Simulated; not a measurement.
# K3As: the cell at several levels of theory

The task here is to estimate one member of a computed series from the others.

Code: an electronic-structure code. PAW datasets, plane waves, zero pressure. Computed at 0 K without zero-point motion; spin polarisation is off.

## The system as given

It is hexagonal, P6_3/mmc (No. 194); a = 5.789 Å, c = 10.243 Å in the conventional setting, 37.16 Å³ an atom. Around K lie 4 As at 3.39–3.77 Å and 7 K at 3.47–3.77 Å; around K lie 3 As at 3.34 Å and 6 K at 3.77 Å; around As lie 11 K at 3.34–3.77 Å.

Coordinates:

```
K As
1.0
     5.78949    0.00000    0.00000
    -2.89475    5.01385    0.00000
     0.00000    0.00000   10.24262
K As
6 2
Cartesian
  0.0000 3.3426 9.4160
  2.8947 1.6713 4.2947
  0.0000 0.0000 2.5607
  0.0000 0.0000 7.6820
  0.0000 3.3426 5.9479
  2.8947 1.6713 0.8266
  2.8947 1.6713 7.6820
  0.0000 3.3426 2.5607
```

Set-up of the first run:

Input file input.yaml:

```yaml
crystal:
  lattice:
    - [5.7894922042, 0.0, 0.0]
    - [-2.8947461021, 5.0138473239, 0.0]
    - [0.0, 0.0, 10.24261668]
  atoms:
    - { symbol: K, position: [0.33333333, 0.66666667, 0.91929975] }
    - { symbol: K, position: [0.66666667, 0.33333333, 0.41929975] }
    - { symbol: K, position: [0.0, 0.0, 0.25] }
    - { symbol: K, position: [0.0, 0.0, 0.75] }
    - { symbol: K, position: [0.33333333, 0.66666667, 0.58070025] }
    - { symbol: K, position: [0.66666667, 0.33333333, 0.08070025] }
    - { symbol: As, position: [0.66666667, 0.33333333, 0.75] }
    - { symbol: As, position: [0.33333333, 0.66666667, 0.25] }
kpoints:
  mp_grid: { grid: [6, 6, 2] }
hamiltonian:
  xc: pbe
scf:
  occupations: { method: fermi_dirac, width: 0.02 }
relax:
  f_tol: 0.005
  cell: {}
output:
  write_density: true
  write_potential: true
  elf: true
  volumetric_format: npy
```

Run with:

```sh
$ dft run input.yaml --threads 2 --pin off --max-ram 20275MiB --backend cpu --events-out ev --progress --plain --runs-dir out
```

Among the steps run: Relaxation with PBE; Relaxation with r2SCAN; PBEsol: cell and atoms; LDA: cell and atoms.

One table of the session follows, with a row left open; its other results are not shown here.

It belongs to the step «The cells side by side». 

```
 level  a (Å)   c (Å)  volume (Å³/atom)
   PBE  5.864  10.381            38.639
r2SCAN      ?       ?                 ?
PBEsol  5.752  10.187            36.481
   LDA  5.618   9.944            33.980
```

**Question.** Estimate the row for r2SCAN.

As computed: a (Å): 5.790; c (Å): 10.248; volume (Å³/atom): 37.188. In the column «a (Å)» it lies between PBEsol (5.752) and PBE (5.864).

In words: From the start to the first minimum the volume moved by +4.0 %. The volume runs from LDA (least) to PBE (most), a spread of 13.7 %, or 4.4 % in length if all axes shared it alike.

Wall times with 8 atoms in the input: PBE relaxation, 17 s; LDA relaxation, 20 s; PBEsol relaxation, 20 s; r2SCAN relaxation, 42 s. They ran on 2 threads of AMD EPYC 7R13 (Zen 3). The times give a sense of scale, and aren't a controlled comparison. The hosts were shared with other jobs. The program was a development build.
